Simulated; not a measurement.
# Ti on a Hf site in HfSiO4

All numbers are calculated (PBE, no spin polarisation, no spin-orbit coupling; PAW set soft_2, 420 eV, k-mesh 2×2×2), not measured.

The relaxed host crystal (Kohn–Sham gap 5.31 eV):

```xyz
12
Lattice="-3.3225 3.3225 3.0075 3.3225 -3.3225 3.0075 3.3225 3.3225 -3.0075" Properties=species:S:1:pos:R:3 pbc="T T T"
Hf    0.0000    0.0000    0.0000
Hf    0.0000    3.3225    1.5037
Si    3.3225    0.0000    1.5037
Si    0.0000    0.0000    3.0075
O     3.3225    2.0984   -1.0891
O     4.5465    0.0000    0.4147
O     2.0984    0.0000    0.4147
O     0.0000    1.2241    1.9184
O     2.0984    3.3225    1.0891
O     3.3225    1.2241    2.5928
O     3.3225   -1.2241    2.5928
O     1.2241    0.0000    4.0965
```

Supercell of 36 atoms, rows of the matrix [[0,-1,-1],[1,0,1],[-2,-1,0]] times the cell vectors; Ti on a Hf site at (0.000, 0.000, 0.000) in fractions of the cell above. Atoms are relaxed at the host's cell. The cell loses 1 of its 6 Hf, so this is a heavily doped crystal.

Distances from the Ti atom (Å), by shell of the perfect crystal:

```csv
shell,perfect crystal,"relaxed, charge 0"
4 O,2.14,2.11
4 O,2.28,2.22
2 Si,3.01,2.97
```

```json
{"charge": "0", "gap of the cell on the mesh (eV)": "2.39", "carriers": "none in the bands"}
```

On this mesh the host's own supercell has a gap of 5.32 eV.

Formation energy of the neutral defect: 2.60 eV, taking atoms from and to the elements' standard states (no corrections for gases), so it belongs to those chemical potentials alone.

Caveats: semilocal functionals make gaps too small, which shifts levels too; small supercell, so energies and levels can be off by tenths of an eV; the atoms kept the symmetry of the start, so a distorted state could lie lower.

Timing: 5 of the runs behind this (inputs of 12 to 36 atoms) took 2.7 to 11 s of wall time each (median 8.1 s), on 8 threads of Arm Neoverse V2. Among them: PBE single point (36 atoms), 2.7 s; PBE cell relaxation (2 runs, 12 atoms), 4.9 to 10 s each; PBE relaxation (36 atoms), 11 s. Launch command: `dft run input.yaml --threads 8 --pin off --max-ram 16384MiB --backend cpu --events-out ev --progress --plain --runs-dir out`. This isn't a like-for-like benchmark. The machines were shared, so the times are rough. The program was a development build.
